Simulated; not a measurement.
Input and command of a calculation (plane waves; scalar-relativistic PAW potentials unless the input names others):

```yaml
crystal:
  lattice:
    - [3.3881782043, 0.0, 0.0]
    - [-1.6940891022, 2.9342483975, 0.0]
    - [0.0, 0.0, 36.2348087305]
  atoms:
    - { symbol: Hf, position: [0.3333333333, 0.6666666667, 0.2084423926] }
    - { symbol: S, position: [0.0, 0.0, 0.2557682218] }
    - { symbol: Hf, position: [0.3333333333, 0.6666666667, 0.3038874862] }
    - { symbol: Hf, position: [0.6666666667, 0.3333333333, 0.3699222524] }
    - { symbol: S, position: [0.0, 0.0, 0.4185653854] }
    - { symbol: Hf, position: [0.6666666667, 0.3333333333, 0.4671957254] }
    - { symbol: Hf, position: [0.3333333333, 0.6666666667, 0.5328042746] }
    - { symbol: S, position: [0.0, 0.0, 0.5814346143] }
    - { symbol: Hf, position: [0.3333333333, 0.6666666667, 0.630077744] }
    - { symbol: Hf, position: [0.6666666667, 0.3333333333, 0.6961125192] }
    - { symbol: S, position: [0.0, 0.0, 0.7442317846] }
    - { symbol: Hf, position: [0.6666666667, 0.3333333333, 0.7915575995] }
basis:
  ecutwfc: 420
kpoints:
  mp_gri: { grid: [12, 12, 1] }
hamiltonian:
  xc: pbe
scf:
  occupations: { method: gaussian, width: 0.1 }
  max_iter: 100
output:
  forces: true
  eigenvalues: true
efield:
  axis: 3
  dipole_correction: true
  ramp_width: 0.04
```

```bash
dft run input.yaml --threads 1 --pin off --max-ram 2560MiB --backend cpu --events-out ev --progress --plain --runs-dir out
```

Problem. What will the program do with this input?

Solution. The program refuses it, because of a misspelt key (the key kpoints.mp_grid typed as mp_gri). With the key spelt rightly it is accepted.

Abridged log:
```
Error: YAML parse error: error: line 22 column 3: unknown field `mp_gri`, expected one of mp_grid, list, band_path, initial_grid, further_shifts
  --> <input>:22:3
   |
20 |   ecutwfc: 420
21 | kpoints:
22 |   mp_gri: { grid: [12, 12, 1] }
   |   ^ unknown field `mp_gri`, expected one of mp_grid, list, band_path, initial_grid, further_shifts
23 | hamiltonian:
24 |   xc: pbe
   |
```